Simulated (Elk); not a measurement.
**PbS (Galena) under changes of volume**

One of the cells (26.607 Å³/atom); the others are scaled copies at fixed shape and fractional positions:

```
Pb S
1.0
     0.00000    2.98539    2.98539
     2.98539    0.00000    2.98539
     2.98539    2.98539    0.00000
Pb S
1 1
Direct
  0.00000 0.00000 0.00000
  0.50000 0.50000 0.50000
```

* Program: Elk 11.2.3 (patched build)
* Functional: PBEsol
* Potentials or basis: APW+lo converged
* rgkmax: 10
* k mesh: 8 × 8 × 8
* Occupations: fermi-dirac, width 0.05 eV
* Spin: no spin polarisation

```csv
volume (Å³/atom),energy over the lowest point (meV/atom),gap on the mesh (eV)
24.521,11.11,0.00
25.042,3.35,0.09
25.564,0.00,0.17
26.607,5.06,0.32
27.129,?,?
27.651,23.39,0.45
```

Problem. What does the run at 27.129 Å³/atom give?

Solution. Energy over the lowest point 12.74 meV/atom; gap on the mesh 0.39 eV.

Worked out: A Birch-Murnaghan fit of order 3 (a polynomial in V^(-2/3)) to the other rows has its minimum at 25.73 Å³/atom with B0 = V·E''(V) = 59 GPa and B' = 3.9. It gives 12.72 meV/atom at 27.129 Å³/atom, against the run's 12.74.

Energies are extrapolated to zero smearing.

Caveats: spin-orbit coupling is left out, which as a rule narrows the gap of such compounds by several tenths of an eV; some core charge leaks from the spheres.

A mesh can miss the band edges.

Time and hardware: 6 timed runs behind this (PBEsol equation of state; inputs of 2 atoms) took 15 to 18 s of wall time each (median 17 s), on 4 threads of Intel Xeon 6975P-C (Granite Rapids). Launch command: `OMP_NUM_THREADS=4 elk`. The hosts were shared with other jobs.
